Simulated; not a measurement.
The system is BaBrF.

```
Ba Br F
1.0
     4.50800    0.00000    0.00000
     0.00000    4.50800    0.00000
     0.00000    0.00000    7.44100
Ba Br F
2 2 2
Direct
  0.00000 0.50000 0.80890
  0.50000 0.00000 0.19110
  0.00000 0.50000 0.35030
  0.50000 0.00000 0.64970
  0.50000 0.50000 0.00000
  0.00000 0.00000 0.00000
```

```yaml
Program: an electronic-structure code
Task: relaxation of cell and atoms
Functional: PBEsol
Potentials_or_basis: built-in PAW
Cutoff: "420 eV (not typed: the program's choice for these potentials)"
k_mesh: 6 × 6 × 4
Occupations: fermi-dirac, width 0.05 eV
Spin: no spin polarisation
```

At the start: volume 25.20 Å³/atom.

Q: How do energy, volume and symmetry change on relaxing?

A: It ends after 8 steps and the volume is 24.47 Å³/atom (-2.9 %); space group P4/nmm (No. 129, to 0.05 Å).

The path:
| step | energy change (eV) | largest force (eV/Å) | volume (Å³) |
| --- | --- | --- | --- |
| 1 | 0.0000 | 0.0655 | 151.22 |
| 2 | -0.0133 | 0.2336 | 145.13 |
| 3 | -0.0214 | 0.0538 | 146.76 |
| 4 | -0.0215 | 0.0065 | 147.14 |
| 5 | -0.0217 | 0.0001 | 146.98 |
| 6 | -0.0178 | 0.0001 | 146.98 |
| 7 | -0.0181 | 0.0001 | 146.80 |
| 8 | -0.0179 | 0.0001 | 146.80 |

Final structure:
```xyz
6
Lattice="4.4575 0.0000 0.0000 0.0000 4.4575 0.0000 0.0000 0.0000 7.3885" Properties=species:S:1:pos:R:3 pbc="T T T"
Ba    0.0000    2.2287    5.9708
Ba    2.2287    0.0000    1.4177
Br    0.0000    2.2287    2.5993
Br    2.2287    0.0000    4.7892
F     2.2287    2.2287    0.0000
F     0.0000    0.0000    0.0000
```

Caveat: the plane-wave basis is chosen anew once the cell has moved, so the energies of steps on either side of that aren't comparable; the PAW data sets come from PBE, with cores solved anew for the run's functional, which leaves a small shift of forces and pressure.

Run time: the PBEsol cell relaxation behind this (6 atoms in its input) needed 50 s of wall time on 2 threads of Arm Neoverse V1, with a peak memory of 0.47 GiB. The command was `dft run input.yaml --threads 2 --pin off --max-ram 5632MiB --backend cpu --events-out ev --progress --plain --runs-dir out`. The host was shared, and the program was a development build.
